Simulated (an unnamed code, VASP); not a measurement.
# HfS: VASP beside the unnamed code

```
Hf S
1.0
     3.38520    0.00000    0.00000
    -1.69260    2.93167    0.00000
     0.00000    0.00000    3.42924
Hf S
1 1
Direct
  0.00000 0.00000 0.00000
  0.66667 0.33333 0.50000
```

The cell comes from a database or a generator and needn't be the stable form of this composition.

Alike in both runs: task single point; functional PBEsol; k mesh 18 × 18 × 14; occupations gaussian, width 0.15 eV; no spin polarisation.

|  | VASP | unnamed code |
| --- | --- | --- |
| version | VASP 6.6.1 | unnamed code |
| potentials or method | VASP PAW PBE potentials, release 64 (Hf_pv, S) | scalar-relativistic, plane waves, PAW |
| plane-wave cutoff (eV) | 520 | 420 |
| valence electrons in the cell | 16 | 32 |

```csv
,VASP,unnamed code,unnamed code less VASP
gap on the k mesh at the Fermi level (eV),none,none,-
pressure (GPa),-4.0,-3.5,+0.51
largest component of the traceless stress (GPa),0.14,0.12,-0.022
```

A gap of «none» marks a metal or a gap that the smearing closes. The two sets of potentials don't hold the same shells in valence.

Caveats: the PAW data sets were made with another functional, which shifts forces and pressure a little (VASP). Spin-orbit coupling is left out, which matters for the levels of Hf.

How long it took:

|  | VASP | unnamed code |
| --- | --- | --- |
| wall time | not given | 20 s |
| run on | 1 core | 1 thread |
| processor | AMD EPYC 9R14 (Zen 4) | not recorded |
| launch command | `mpirun -np 1 vasp_std > vasp.out` | `dft run input.yaml --threads 1 --pin off --max-ram 1228MiB --backend cpu --events-out ev --progress --plain --runs-dir out` |

Each time is that of a single run on a host shared with other jobs, which can slow it. A run may also have computed things that aren't shown. The unnamed code was a development build. These times show the scale of the cost.
